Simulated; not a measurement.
An input for the program (ZnNi):

input.yaml

```yaml
crystal:
  lattice:
    - [2.9083, 0.0, 0.0]
    - [0.0, 2.9083, 0.0]
    - [0.0, 0.0, 2.9083]
  atoms:
    - { symbol: Zn, position_ang: [1.45415, 1.45415, 1.45415] }
    - { symbol: Ni, position_ang: [0.0, 0.0, 0.0], spin: 1.0, spin_axis: [1.0, 0.0, 0.0] }
kpoints:
  mp_grid: { grid: [7, 7, 7] }
scf:
  occupations: { method: gaussian, width: 0.025 }
  max_iter: 50
hamiltonian:
  xc: pbe
  dispersion: d4
  pseudopotentials: { kind: all_electron, lapw: { basis_error: 0.002 } }
  hubbard: { sites: [{ species: Zn, l: f, u_eff: 30.0 }] }
magnetization:
  noncollinear: true
  spin_spiral: { q: [0.25, 0.25, 0] }
output:
  forces: true
  stress: true
  eigenvalues: true
  hubbard: {}
```

Potentials or basis: all-electron LAPW, scalar-relativistic.

Command:

```sh
$ dft run input.yaml --threads 2 --pin off --max-ram 6144MiB --backend cpu --events-out ev --progress --plain --runs-dir out
```

**Question.** Does this run start?

**Answer.** The run stopped without a result. It printed:

Output:

```text
Error: invalid value for `hamiltonian.pseudopotentials.projection_atoms`: `1s2 2s2 2p6 3s2 3p6 3d10 4s2 4f0` of Zn: PBE doesn't bind the shell 4f of the free atom, whose level lies at +1.11 eV. Type another configuration
```

The run behind this (2 atoms in its input) lasted 0.12 s of wall time on 2 threads of Arm Neoverse V2, with a peak memory of 0.06 GiB. The host was shared, and the program was a development build.
